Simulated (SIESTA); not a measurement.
TiHg in SIESTA: the effect of functional

TiHg, a slab with vacuum:

```
Ti Hg
1.0
     3.00900    0.00000    0.00000
     0.00000    3.00900    0.00000
     0.00000    0.00000   25.10250
Ti Hg
3 3
Direct
  0.50000 0.50000 0.29878
  0.50000 0.50000 0.45976
  0.50000 0.50000 0.62073
  0.00000 0.00000 0.37927
  0.00000 0.00000 0.54024
  0.00000 0.00000 0.70122
```

Alike in all runs:

```yaml
Program: SIESTA 5.4.2
Task: band structure
Basis: DZP (energy shift 0.003 Ry; two zetas on semicore shells)
Grid_cutoff: 800 Ry
Energy_shift: 0.003 Ry
k_mesh: 9 × 9 × 1
Occupations: fermi-dirac, width 0.05 eV
Spin: no spin polarisation
```

```tsv
functional	potentials or basis	largest force (eV/Å)
LDA	PseudoDojo 0.4 standard (LDA files)	?
PBEsol	PseudoDojo 0.4 standard (PBEsol files)	0.54
AM05	PseudoDojo 0.4 standard (PBEsol files)	0.53
WC	PseudoDojo 0.4 standard (PBEsol files)	0.52
PBE	PseudoDojo 0.4 standard (PBE files)	0.28
PW91	PseudoDojo 0.4 standard (PBE files)	0.29
revPBE	PseudoDojo 0.4 standard (PBE files)	0.28
RPBE	PseudoDojo 0.4 standard (PBE files)	0.28
BLYP	PseudoDojo 0.4 standard (PBE files)	0.35
```

Task: What does the run with functional LDA give?

Result: Largest force 0.76 eV/Å.

Caveats: the potentials were made for another functional, which shifts forces and pressure (some runs).

Time and hardware: 9 timed runs behind this (inputs of 6 atoms) needed 3 to 4 min of wall time each (median 3.7 min), on one thread of Arm Neoverse V1. Among them: LDA band structure, 3 min; WC band structure, 3.4 min; PBEsol band structure, 3.4 min; RPBE band structure, 3.8 min; PBE band structure, 3.8 min; AM05 band structure, 4 min. This isn't a like-for-like benchmark. The hosts were shared with other jobs, which can slow a run.
